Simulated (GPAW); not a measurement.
Wanted: an ASE script for a GPAW 26.7.0 run.

```yaml
Task: equation of state
Functional: r2SCAN
Potentials_or_basis: GPAW PAW data sets (gpaw-data 1.2.1)
Cutoff: 600 eV
Basis: pw
k_mesh: 13 × 13 × 13
Occupations: fermi-dirac, width 0.05 eV
Spin: collinear spin, ferromagnetic start
Starting_moments: "[1.0] μB"
Maxiter: 150
Eos_scales: "[0.94, 0.96, 0.98, 1.0, 1.02, 1.04, 1.06]"
```

Crystal: Ni.

```xyz
1
Lattice="-1.3837 1.3837 1.3837 1.3837 -1.3837 1.3837 1.3837 1.3837 -1.3837" Properties=species:S:1:pos:R:3 pbc="T T T"
Ni    0.0000    0.0000    0.0000
```

This isn't the form of Ni at room conditions, which is fcc.

One way to write it, as run:

run.py

```python
from ase import Atoms
from ase.eos import EquationOfState
from ase.io import Trajectory
from ase.units import GPa
from gpaw import GPAW, PW

atoms = Atoms(['Ni'],
              cell=[[-1.38371547, 1.38371547, 1.38371547],
                    [1.38371547, -1.38371547, 1.38371547],
                    [1.38371547, 1.38371547, -1.38371547]],
              scaled_positions=[[0.0, 0.0, 0.0]],
              pbc=True)
atoms.set_initial_magnetic_moments([1.0])

traj = Trajectory('eos.traj', 'w')
volumes, energies = [], []
for x in [0.94, 0.96, 0.98, 1.0, 1.02, 1.04, 1.06]:
    a = atoms.copy()
    a.set_cell(atoms.cell * x**(1 / 3), scale_atoms=True)
    calc = GPAW(mode=PW(600),
                xc='MGGA_X_R2SCAN+MGGA_C_R2SCAN',
                kpts={'size': (13, 13, 13), 'gamma': True},
                occupations={'name': 'fermi-dirac', 'width': 0.05},
                nbands=17,
                convergence={'density': 1e-05, 'energy': 1e-05},
                maxiter=150,
                txt=f'eos-{x:.2f}.txt')
    a.calc = calc
    energies.append(a.get_potential_energy(force_consistent=True))
    volumes.append(a.get_volume())
    p = -a.get_stress()[:3].mean() / GPa
    calc.write(f'eos-{x:.2f}.gpw')
    traj.write(a)
    print(f'{x:.2f} {volumes[-1]:10.4f} A^3 {energies[-1]:14.6f} eV {p:9.3f} GPa', flush=True)

v0, e0, B = EquationOfState(volumes, energies, eos='birchmurnaghan').fit()
print(f'V0 = {v0:.4f} A^3, E0 = {e0:.6f} eV, B0 = {B / GPa:.2f} GPa')
```

Potentials or basis: GPAW PAW data sets (gpaw-data 1.2.1), pw.

Command:

```sh
$ OMP_NUM_THREADS=1 python run.py
```

Results of the run:

* Equilibrium volume: 10.79 Å³/atom (rough: see the caveat)
* Bulk modulus: 213 GPa (rough)

Caveat: the stock nickel data set gives pressures a few GPa off other programs; the PAW data sets were made with another functional, which shifts forces and pressure a little.

Wall time 6.4 min on 1 thread of Intel(R) Xeon(R) 6975P-C (Granite Rapids), with other jobs on the host, peak memory 0.61 GiB.
